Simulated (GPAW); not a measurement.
# MgSe (P6_3mc) in GPAW: reference runs, part 2 of 2

GPAW 26.7.0. The steps go on from the part before.

## Step 4: Single point, PBE (atoms moved at random, drawn with an rms of 0.05 Å)

File run.py:

```python
from ase import Atoms
from ase.dft.bandgap import bandgap
from ase.io import write
from ase.units import GPa
from gpaw import GPAW, PW

atoms = Atoms(['Se', 'Se', 'Mg', 'Mg'],
              cell=[[4.2214672133, 0.0, 0.0],
                    [-2.1107336067, 3.655897848, 0.0],
                    [0.0, 0.0, 6.81671783]],
              scaled_positions=[[0.326858, 0.668967, 0.375195],
                                [0.659413, 0.323758, 0.871267],
                                [0.327806, 0.663108, 0.997355],
                                [0.67157, 0.341181, 0.500938]],
              pbc=True)

calc = GPAW(mode=PW(800),
            xc='PBE',
            kpts={'size': (7, 7, 4), 'gamma': True},
            occupations={'name': 'fermi-dirac', 'width': 0.05},
            nbands=28,
            convergence={'density': 1e-05, 'energy': 1e-05},
            maxiter=150,
            txt='gpaw.txt')
atoms.calc = calc
energy = atoms.get_potential_energy()
forces = atoms.get_forces()
stress = atoms.get_stress()
calc.write('gs.gpw')
write('result.traj', atoms)
print(f'Energy: {energy:.6f} eV')
print('Forces (eV/A):')
print(forces.round(4))
print('Stress (GPa):', (stress / GPa).round(3))
print('Fermi level:', round(calc.get_fermi_level(), 4), 'eV')
print(f'Gap: {bandgap(calc)[0]:.4f} eV, direct: {bandgap(calc, direct=True)[0]:.4f} eV')
```

Potentials or basis: GPAW PAW data sets (gpaw-data 1.2.1), pw.

On the command line:

```
> OMP_NUM_THREADS=1 python run.py
```

gpaw.txt:

```text
__  _  _
 | _ |_)|_||  |
 |__||  | ||/\| - 26.7.0

Input parameters:
  mode=PW(ecut=800.0),
  convergence={'density': 1e-05, 'energy': 1e-05},
  kpts=MonkhorstPack(size=(7, 7, 4), gamma=True),
  maxiter=150,
  nbands=28,
  occupations=Occupations(name='fermi-dirac', width=0.05),
  xc=XC(name='PBE')

Diagonalizing LCAO Hamiltonian
Converting LCAO to pw mode

        Mg
            Se

            Mg
        Se

Atoms  # Å, Bohr magnetons
|   | symbol |         x |        y |        z |    initial magnetic moments |
|---|--------|-----------|----------|----------|-----------------------------|
| 0 |     Se | -0.032191 | 2.445675 | 2.557598 | ( 0.0000,  0.0000,  0.0000) |
| 1 |     Se |  2.100323 | 1.183626 | 5.939181 | ( 0.0000,  0.0000,  0.0000) |
| 2 |     Mg | -0.015822 | 2.424255 | 6.798688 | ( 0.0000,  0.0000,  0.0000) |
| 3 |     Mg |  2.114869 | 1.247323 | 3.414753 | ( 0.0000,  0.0000,  0.0000) |

Unit cell  # Å
| periodic |         x |        y |        z |  lengths |     angles |
|----------|-----------|----------|----------|----------|------------|
|      yes |  4.221467 | 0.000000 | 0.000000 | 4.221467 |  90.000000 |
|      yes | -2.110734 | 3.655898 | 0.000000 | 4.221467 |  90.000000 |
|      yes |  0.000000 | 0.000000 | 6.816718 | 6.816718 | 120.000000 |

Number of symmetries: 1
Symmetry operations  # r_c * U_cc + t_c -> r_c
|   | kind |            matrix            |
|---|------|------------------------------|
| 0 |  E   |  1, 0, 0,  0, 1, 0,  0, 0, 1 |

BZ-sampling:
  Number of BZ points: 196
  Number of IBZ points: 99

  Monkhorst-Pack size: [7, 7, 4]
  Monkhorst-Pack shift: [0.0, 0.0, 0.125]

K-points  # in reciprocal-cell coordinates
|     |                                coordinates |     weight |
|-----|--------------------------------------------|------------|
|   0 | (  0.00000000,   0.00000000,   0.00000000) | 0.00510204 |
|   1 | (  0.00000000,   0.00000000,   0.25000000) | 0.01020408 |
|   2 | (  0.00000000,   0.00000000,   0.50000000) | 0.00510204 |
|   3 | (  0.00000000,   0.14285714,  -0.25000000) | 0.01020408 |
|   4 | (  0.00000000,   0.14285714,   0.00000000) | 0.01020408 |
|   5 | (  0.00000000,   0.14285714,   0.25000000) | 0.01020408 |
|   6 | (  0.00000000,   0.14285714,   0.50000000) | 0.01020408 |
|   7 | (  0.00000000,   0.28571429,  -0.25000000) | 0.01020408 |
|   8 | (  0.00000000,   0.28571429,   0.00000000) | 0.01020408 |
|   9 | (  0.00000000,   0.28571429,   0.25000000) | 0.01020408 |
| ... |                                            |            |
|  98 | (  0.42857143,   0.42857143,   0.50000000) | 0.01020408 |

Plane wave coefficients: 5425
Cutoff: 800.0 eV

Spin-components: 1 (collinear spins)
Bands:           28
Projectors:      20
Spin-degeneracy: 2
Datatype:        complex128

Parallelization:
  kpt:    1
  domain: 1
  band:   1

Density:
  Valence electrons: 32.0
  Components: 1
  Grid points: [28 28 45]
  Charge: 0.0  # |e|

Potential:
  Grid points: [28 28 45]

species:
  Se:
    name:    Selenium
    Z:       34.0
    valence: 6
    core:    28
    charge:  0.0  # [|e|]
    compensation charges:
      type: gauss
      rc: 0.27  # [Å]
      lmax: 2
    cutoffs:
      filter: 1.77  # [Å]
      core: 2.67  # [Å]
    projectors
    | kind |    occ | energy [eV] | rcut [Å] |
    |------|--------|-------------|----------|
    |   4s |  2.000 |     -17.277 |    0.847 |
    |   4p |  4.000 |      -6.512 |    1.005 |
    |    s |        |       9.935 |    0.847 |
    |    p |        |      20.699 |    1.005 |
    |    d |        |       0.000 |    0.847 |

    Using partial waves for Se as LCAO basis

  Mg:
    name:    Magnesium
    Z:       12.0
    valence: 10
    core:    2
    charge:  0.0  # [|e|]
    compensation charges:
      type: gauss
      rc: 0.33  # [Å]
      lmax: 2
    cutoffs:
      filter: 1.86  # [Å]
      core: 0.54  # [Å]
    projectors
    | kind |    occ | energy [eV] | rcut [Å] |
    |------|--------|-------------|----------|
    |   2s |  2.000 |     -79.840 |    1.090 |
    |   3s |  2.000 |      -4.705 |    1.090 |
    |   2p |  6.000 |     -46.613 |    1.085 |
    |   3p |  0.000 |      -1.330 |    1.085 |
    |    d |        |       0.000 |    1.037 |

    Using partial waves for Mg as LCAO basis

Reference energy: -143106.354038  # eV

eigensolver:
  PPCG
  Converge bands: occupied
  niter=2

density mixing:
  MSR1-Mixer
  Pratt-step length: 0.05
  Maximum mixing coefficient: 0.75
  Old densities: 10
  SVD Regularization: 0.005
  Good broyden scale: 1.0
  Trust region scale: 1.0
  Backstep threshold: 4.0
  History deletion threshold: 6.0
  Fourier metric: weight=20.0, sigma=0.015

occupation numbers:
  Fermi-Dirac:
    width: 0.0500  # eV

poisson solver:
  ecut: 6400.0  # eV

xc functional:
  name: PBE with 2 nearest neighbor stencil

convergence criteria:
- Maximum integral of absolute [dens]ity change: 1e-05 electrons / valence electron
- Maximum [total energy] change in last 3 cyles: 1e-05 eV / valence electron
- Maximum integral of absolute [eigenst]ate change: 4e-08 eV^2 / valence electron
maximum number of iterations: 150

SCF iterations
|iter     | |      energy | eigst |  dens |
|---------|-|-------------|-------|-------|
|iter:   1| |  -15.745904 | +0.13 |       |
|iter:   2| |  -15.639562 | -1.81 | -1.11 |
|iter:   3| |  -15.231313 | -1.46 | -1.15 |
|iter:   4| |  -15.246152 | -3.04 | -1.77 |
|iter:   5| |  -15.249489 | -3.41 | -2.20 |
|iter:   6| |  -15.249538 | -5.16 | -3.25 |
|iter:   7| |  -15.249545c| -6.06 | -3.65 |
|iter:   8| |  -15.249545c| -6.77 | -4.02 |
|iter:   9| |  -15.249545c| -7.63c| -5.01c|

Converged in 9 steps
Energy contributions relative to reference atoms: (reference = -143106.354038)

Energy contributions:
  Kinetic:          20.177879
  Coulomb:         -18.021417
  Zero:             -0.090544
  External:          0.000000
  Xc:              -17.315463
  Entropy:          -0.000000
  Spinorbit:         0.000000
  ----------------------------
  Free energy:     -15.249545
  Extrapolated:    -15.249545

dipole moment: (-0.124114, -0.034753, 13.068069)  # |e|*Ang

Fermi level: 3.030
Eigenvalues  # (at kpt = [0.000, 0.000, 0.000])
| band index |      eig [eV] | occ [0-2] |
|------------|---------------|-----------|
|          0 |       -72.543 |     2.000 |
|        ... |               |           |
|          8 |        -9.600 |     2.000 |
|          9 |        -9.010 |     2.000 |
|         10 |        -1.217 |     2.000 |
|         11 |         1.549 |     2.000 |
|         12 |         1.600 |     2.000 |
|         13 |         1.990 |     2.000 |
[... 8 lines left out ...]
|         22 |         9.977 |     0.000 |
|         23 |        10.728 |     0.000 |
|        ... |               |           |
|         27 |        12.770 |     0.000 |

Gap: 2.683 eV
Transition (v -> c):
  (s=0, k=0, n=15, [0.00, 0.00, 0.00]) -> (s=0, k=0, n=16, [0.00, 0.00, 0.00])
No difference between direct/indirect transitions

Forces  # eV/Ang
|        x |        y |        z |
|----------|----------|----------|
|  0.18706 |  0.08786 |  0.00777 |  # Se   0
| -0.02610 |  0.12225 |  0.30725 |  # Se   1
|  0.01955 | -0.10328 | -0.03162 |  # Mg   2
| -0.18056 | -0.10690 | -0.28344 |  # Mg   3

Stress tensor  # eV/Ang^3
|         x |         y |         z |
|-----------|-----------|-----------|
| -0.004868 | -0.002037 |  0.001122 |
| -0.002037 | -0.005767 |  0.001557 |
|  0.001122 |  0.001557 | -0.011247 |

# Writing to gs.gpw (mode='')
```

stdout:

```text
Energy: -15.249545 eV
Forces (eV/A):
[[ 0.1871  0.0879  0.0078]
 [-0.0261  0.1222  0.3073]
 [ 0.0196 -0.1033 -0.0316]
 [-0.1806 -0.1069 -0.2834]]
Stress (GPa): [-0.78  -0.924 -1.802  0.249  0.18  -0.326]
Fermi level: 3.0304 eV
Gap: 2.6833 eV, direct: 2.6833 eV
```

Results:

* Free energy: -15.2495 eV
* Pressure: 1.2 GPa
* Largest force: 0.353 eV/Å
* Band gap on the k mesh: 2.68 eV, direct

Forces in eV/Å, atoms in the order of the input:
```
Se   0.187  0.088  0.008
Se  -0.026  0.122  0.307
Mg   0.020 -0.103 -0.032
Mg  -0.181 -0.107 -0.283
```

Levels at points of the mesh, in eV from the valence-band top:
| k point | band 13 | band 14 | band 15 | band 16 | band 17 | band 18 | band 19 | band 20 |
| --- | --- | --- | --- | --- | --- | --- | --- | --- |
| (0.00, 0.00, 0.00) | -0.45 | -0.06 | -0.02 | 0.00 | 2.68 | 3.97 | 6.80 | 6.86 |
| (0.00, 0.00, 0.50) | -0.32 | -0.28 | -0.26 | -0.18 | 4.18 | 4.23 | 6.89 | 6.97 |
